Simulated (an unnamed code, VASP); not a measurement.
This is a calculation of Te for VASP 6.6.1.

Contents of POSCAR:

```
Te
1.0
    4.3630765282      0.0000000000      0.0000000000
   -2.1815382641      3.7785351121      0.0000000000
    0.0000000000      0.0000000000      5.8030681080
Te
3
Direct
    0.7310000000      0.7310000000      0.0000000000
    0.0000000000      0.2690000000      0.6666666667
    0.2690000000      0.0000000000      0.3333333333
```

The input INCAR.step1:

```
SYSTEM = Te
PREC     = Accurate       ! precision mode
ENCUT    = 520            ! plane-wave cutoff, eV
ISMEAR   = -1             ! smearing method
SIGMA    = 0.05           ! smearing width, eV
LREAL    = .False.        ! projectors in reciprocal space
LASPH    = .True.         ! aspherical terms in the spheres
NELM     = 80             ! most SCF steps
NBANDS   = 16             ! bands
GGA      = PE             ! functional
ALGO     = Normal         ! electronic algorithm
EDIFF    = 1E-4           ! SCF threshold, eV
LWAVE    = .True.         ! write WAVECAR
LCHARG   = .False.        ! write CHGCAR
```

File INCAR.step2:

```
SYSTEM = Te
PREC     = Accurate       ! precision mode
ENCUT    = 520            ! plane-wave cutoff, eV
EDIFF    = 1E-6           ! SCF threshold, eV
ISMEAR   = -1             ! smearing method
SIGMA    = 0.05           ! smearing width, eV
LREAL    = .False.        ! projectors in reciprocal space
LASPH    = .True.         ! aspherical terms in the spheres
NELM     = 80             ! most SCF steps
ALGO     = Normal         ! electronic algorithm
ISIF     = 2              ! what is computed and relaxed
LWAVE    = .False.        ! write WAVECAR
LCHARG   = .False.        ! write CHGCAR
METAGGA  = R2SCAN         ! meta-GGA
LMIXTAU  = .True.       
NBANDS   = 16             ! bands
ISTART   = 1
```

Contents of KPOINTS:

```
regular mesh
0
Gamma
  7 7 5
  0 0 0
```

Potentials or basis: VASP PAW PBE potentials, release 64 (Te).

Run with:

```console
$ cat potpaw_PBE.64/Te/POTCAR > POTCAR
$ cp INCAR.step1 INCAR
$ mpirun -np 1 vasp_std > vasp.out
$ cp INCAR.step2 INCAR
$ mpirun -np 1 vasp_std > vasp.out
```

Q: Set up the same calculation for the unnamed code. Potentials there: unnamed-code PAW.

A: As run (the cutoff follows the program's own potentials):

Contents of input.yaml:

```yaml
crystal:
  lattice:
    - [4.3630765282, 0.0, 0.0]
    - [-2.1815382641, 3.7785351121, 0.0]
    - [0.0, 0.0, 5.803068108]
  atoms:
    - { symbol: Te, position: [0.731, 0.731, 0.0] }
    - { symbol: Te, position: [0.0, 0.269, 0.6666666667] }
    - { symbol: Te, position: [0.269, 0.0, 0.3333333333] }
hamiltonian:
  xc: r2scan
  pseudopotentials: { kind: paw }
kpoints:
  mp_grid: { grid: [7, 7, 5] }
scf:
  occupations: { method: fermi_dirac, width: 0.05 }
output:
  forces: true
  stress: true
  eigenvalues: true
```

Potentials or basis: unnamed-code PAW.

Run with:

```console
$ dft run input.yaml --threads 1 --pin off --max-ram 3584MiB --backend cpu --events-out ev --progress --plain --runs-dir out
```

Both were run:

|  | VASP | unnamed code | unnamed code less VASP |
| --- | --- | --- | --- |
| gap on the k mesh at the Fermi level (eV) | 0.69 | 0.70 | +0.008 |
| least direct gap on the mesh (eV) | 0.97 | 0.99 | +0.020 |
| pressure (GPa) | 4.7 | 4.6 | -0.05 |
| largest component of the traceless stress (GPa) | 1.10 | 1.05 | -0.047 |
| rms of the force components (eV/Å) | 0.172 | 0.151 | -0.0202 |

Atom by atom the forces differ by 0.020 eV/Å (rms over components). With one functional, cell and mesh, what is left measures potentials, basis and numerics. The two sets of potentials don't hold the same shells in valence.

Caveats: spin-orbit coupling is left out, which moves the levels of the heavy elements; the PAW data sets were made with another functional, which shifts forces and pressure a little (VASP); an odd mesh through Γ misses points on the zone boundary, where band edges often lie (VASP); odd divisions of the mesh miss points on the zone boundary, where band edges often lie, so the gap on the mesh can be too wide (unnamed code); the PAW data sets come from PBE, with cores solved anew for the run's functional, which leaves a small shift of forces and pressure (unnamed code).

Run times:

- unnamed code: 24 s of wall time on 2 threads of an Intel Xeon at 2.5 GHz (Skylake/Cascade Lake), started by `dft run input.yaml --threads 2 --pin off --max-ram 5632MiB --backend cpu --events-out ev --progress --plain --runs-dir out`.

Each time is that of a single run on a shared host, so it is rough. A run may also have computed things that aren't shown. The unnamed code was a development build. These times show the scale of the cost.
